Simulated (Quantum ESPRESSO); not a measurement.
A calculation with Quantum ESPRESSO 7.5 of K (ASE script, structure typed inline):

run.py

```python
import numpy as np
from ase.calculators.espresso import Espresso, EspressoProfile
from ase import Atoms

atoms = Atoms(['K'],
              cell=[[4.23326791, 0.06407253, 0.03550968], [0.06407253, 4.4019314, -0.02384416], [0.03550968, -0.02384416, 4.29611916]],
              scaled_positions=[[0.0, 0.0, 0.0]],
              pbc=True)

input_data = {
    'control': {'calculation': 'scf', 'prefix': 'pwscf', 'outdir': './tmp', 'tprnfor': True, 'tstress': True, 'disk_io': 'nowf'},
    'system': {'ecutwfc': 60.0, 'ecutrho': 480.0, 'nbnd': 10, 'occupations': 'smearing', 'smearing': 'fd', 'degauss': 0.00367493},
    'electrons': {'conv_thr': 2e-10, 'electron_maxstep': 120, 'mixing_beta': 0.5},
}
pseudopotentials = {'K': 'K.pbe-spn-kjpaw_psl.1.0.0.UPF'}
profile = EspressoProfile(command='pw.x', pseudo_dir='pseudo')
dft = Espresso(profile=profile, input_data=input_data, pseudopotentials=pseudopotentials, kpts=(6, 6, 6), koffset=(0, 0, 0))
atoms.calc = dft

print(f'energy {atoms.get_potential_energy():.8f} eV')
print('forces (eV/A)')
print(np.round(atoms.get_forces(), 6))
print('stress (eV/A^3, Voigt)')
print(np.round(atoms.get_stress(), 8))
print(f'Fermi level {dft.get_fermi_level():.4f} eV')
```

Potentials or basis: SSSP 1.3 efficiency PBE.

Command:

```sh
$ OMP_NUM_THREADS=1 python run.py
```

This isn't the form of K at room conditions, which is bcc.

Question: Write the same calculation in another form: native input, structure typed inline.

Answer: As run:

File pw.in:

```
&CONTROL
  calculation = 'scf'
  prefix = 'pwscf'
  outdir = './tmp'
  pseudo_dir = './pseudo'
  tprnfor = .true.
  tstress = .true.
  disk_io = 'nowf'
/
&SYSTEM
  ibrav = 0
  nat = 1
  ntyp = 1
  ecutwfc = 60
  ecutrho = 480
  nbnd = 10
  occupations = 'smearing'
  smearing = 'fd'
  degauss = 0.00367493
/
&ELECTRONS
  conv_thr = 2d-10
  electron_maxstep = 120
  mixing_beta = 0.5
/
ATOMIC_SPECIES
K     39.0983 K.pbe-spn-kjpaw_psl.1.0.0.UPF
CELL_PARAMETERS angstrom
   4.2332679100    0.0640725300    0.0355096800
   0.0640725300    4.4019314000   -0.0238441600
   0.0355096800   -0.0238441600    4.2961191600
ATOMIC_POSITIONS crystal
K      0.0000000000    0.0000000000    0.0000000000
K_POINTS automatic
6 6 6 0 0 0
```

Potentials or basis: SSSP 1.3 efficiency PBE.

Run with:

```sh
$ OMP_NUM_THREADS=1 pw.x -in pw.in > pw.out
```

Both were run:

|  | ASE script, structure typed inline | native input, structure typed inline |
| --- | --- | --- |
| Pressure | 0.0 GPa | 0.0 GPa |
| Band gap on the k mesh | none (metal or under the smearing width) | none (metal or under the smearing width) |

Keys that steer only the numerical path or the files written may differ.

Time and hardware: two timed runs behind this (PBE single point) needed 51 s of wall time each, on one thread of AMD EPYC 7R43 (Zen 3). The hosts were shared with other jobs.
